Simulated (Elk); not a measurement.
LiF (Griceite) under changes of volume

One of the cells (8.169 Å³/atom); the others are scaled copies at fixed shape and fractional positions:

```
F Li
1.0
     0.00000    2.01400    2.01400
     2.01400    0.00000    2.01400
     2.01400    2.01400    0.00000
F Li
1 1
Direct
  0.50000 0.50000 0.50000
  0.00000 0.00000 0.00000
```

* Program: Elk 11.2.3 (patched build)
* Functional: LDA
* Potentials or basis: APW+lo converged
* rgkmax: 10
* k mesh: 11 × 11 × 11
* Occupations: fermi-dirac, width 0.05 eV
* Spin: no spin polarisation

```tsv
volume (Å³/atom)	energy over the lowest point (meV/atom)	gap on the mesh (eV)
7.679	0.00	9.40
7.842	3.05	9.19
8.006	7.60	9.00
8.169	13.48	8.82
8.333	20.54	8.65
8.496	?	?
8.659	37.76	8.32
```

Task: What does the run at 8.496 Å³/atom give?

Result: Energy over the lowest point 28.69 meV/atom; gap on the mesh 8.48 eV.

Worked out: A Birch-Murnaghan fit of order 3 (a polynomial in V^(-2/3)) to the other rows has its minimum at 7.47 Å³/atom, just outside them, with B0 = V·E''(V) = 84 GPa and B' = 3.9. It gives 28.67 meV/atom at 8.496 Å³/atom, against the run's 28.69. A parabola through the other rows of the gap, of slope -8.41 eV per unit of ln V (its deformation potential) there, gives 8.48 eV, against the run's 8.48.

Energies are extrapolated to zero smearing.

Caveats: an odd mesh through Γ misses points on the zone boundary, where band edges often lie.

Time and hardware: 7 timed runs behind this (LDA equation of state; inputs of 2 atoms) took 20 to 22 s of wall time each (median 21 s), on 4 threads of Arm Neoverse V1. Launch command: `OMP_NUM_THREADS=4 elk`. The hosts were shared with other jobs, which can slow a run.
